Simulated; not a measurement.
Runs of the program on BaTiO3. It takes space group R3m (No. 160, trigonal). Conventional cell: a = 5.655 Å, b = 5.655 Å, c = 6.955 Å, α = 90.00°, β = 90.00°, γ = 120.00°. Ba (site symmetry 3m) is surrounded by 12 O at 2.79 to 2.89 Å. Ti (site symmetry 3m) has 6 O at 1.87 to 2.14 Å as nearest neighbours. O (site symmetry m) is surrounded by 2 Ti at 1.87 to 2.14 Å.

```csv
task,level,cell,cutoff (eV),basis error allowed,gap on the mesh (eV),pressure (GPa),largest force (eV/Å)
band structure,PBEsol,as given,408,0.002 eV/atom,2.45,-1.2,0.14
band structure,r2SCAN,as given,408,0.002 eV/atom,2.85,(a),0.13
band structure,LDA,as given,408,0.002 eV/atom,2.41,(b),0.16
single point,PBEsol,"atoms moved at random, drawn with an rms of 0.05 Å",446,0.001 eV/atom,2.57,-1.0,0.49
single point,PBEsol,as given,441,0.001 eV/atom,2.45,-1.2,0.14
```

Alike in all rows: potentials or basis all-electron LAPW, scalar-relativistic; no spin polarisation; k mesh 7 × 7 × 7; smearing fermi-dirac 0.05 eV.

Question: Fill in the values left out.

Answer: (a) 1.8; (b) -5.9.

Caveats: spin-orbit coupling is left out, which moves the levels of the heavy elements; an odd mesh through Γ misses points on the zone boundary, where band edges often lie (some runs).

A k mesh can miss the band edges, and the runs leave out spin-orbit coupling on Ba.

Wall times with 5 atoms in the input: PBEsol band structure, 47 s; LDA band structure, 48 s; r2SCAN band structure, 52 s; PBEsol single point (2 runs), 32 s to 2.1 min each. They ran on 4 threads of Intel Xeon Platinum 8375C (Ice Lake) or Intel Xeon at 2.5 GHz (Skylake/Cascade Lake). The times give a sense of scale, and aren't a controlled comparison. The hosts were shared, so the times are rough. The program was a development build.
